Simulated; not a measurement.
## How much do the gradients of As2O3 depend on the method?

Cell: a Materials Project structure (computed, not necessarily an observed phase).

```xyz
20
Lattice="0.0000 5.5736 5.5736 5.5736 0.0000 5.5736 5.5736 5.5736 0.0000" Properties=species:S:1:pos:R:3 pbc="T T T"
As    3.9340    3.9340    3.9340
As   10.0000    6.7208    6.7208
As    6.7208    6.7208   10.0000
As    6.7208   10.0000    6.7208
As    7.2132    7.2132    3.9340
As    7.2132    3.9340    7.2132
As    3.9340    7.2132    7.2132
As   10.0000   10.0000   10.0000
O     2.7868    4.7236    2.7868
O     5.5736    1.9368    5.5736
O     2.7868    2.7868    4.7236
O     4.7236    2.7868    2.7868
O     0.8500    2.7868    2.7868
O     2.7868    2.7868    0.8500
O     5.5736    5.5736    9.2104
O     5.5736    5.5736    1.9368
O     2.7868    0.8500    2.7868
O     1.9368    5.5736    5.5736
O     9.2104    5.5736    5.5736
O     5.5736    9.2104    5.5736
```

Atoms are numbered from 1 in the order listed; like atoms form one site, named after its first atom.

First run. Method: Kohn–Sham DFT, PBE, plane waves and PAW, scalar-relativistic, 420 eV cutoff, Γ-centred 4×4×4 k-points, Fermi–Dirac smearing 0.02 eV.

```csv
site,atom,V_zz (10²¹ V/m²),η
As,1,-27.0,0.00
O,9,11.86,0.71
```

Second run. The same atoms and settings, except that the functional is LDA.

Task: What does the second run give?

Result: 

```csv
site,atom,V_zz,η,change of V_zz
As,1,-26.3,0.00,+0.73
O,9,11.52,0.71,-0.34
```

The largest change of V_zz is on As, from -27.0 to -26.3. In per cent, |V_zz| changes by -3 on As, -3 on O (all sites that start above 0.5).

For the first run: The largest force is 0.5 eV/Å, so the atoms aren't at the calculated equilibrium and relaxing them would move these values.
For the second run: The largest force is 0.3 eV/Å, so the atoms aren't at the calculated equilibrium and relaxing them would move these values.

Of two timed runs behind this (inputs of 20 atoms), the shorter took 22 s of wall time and the longer 23 s, on one thread of Intel Xeon Platinum 8375C (Ice Lake). Launch command: `dft run input.yaml --threads 1 --pin off --max-ram 2560MiB --backend cpu --events-out ev --progress --plain --runs-dir out`. The hosts were shared with other jobs. The program was a development build.
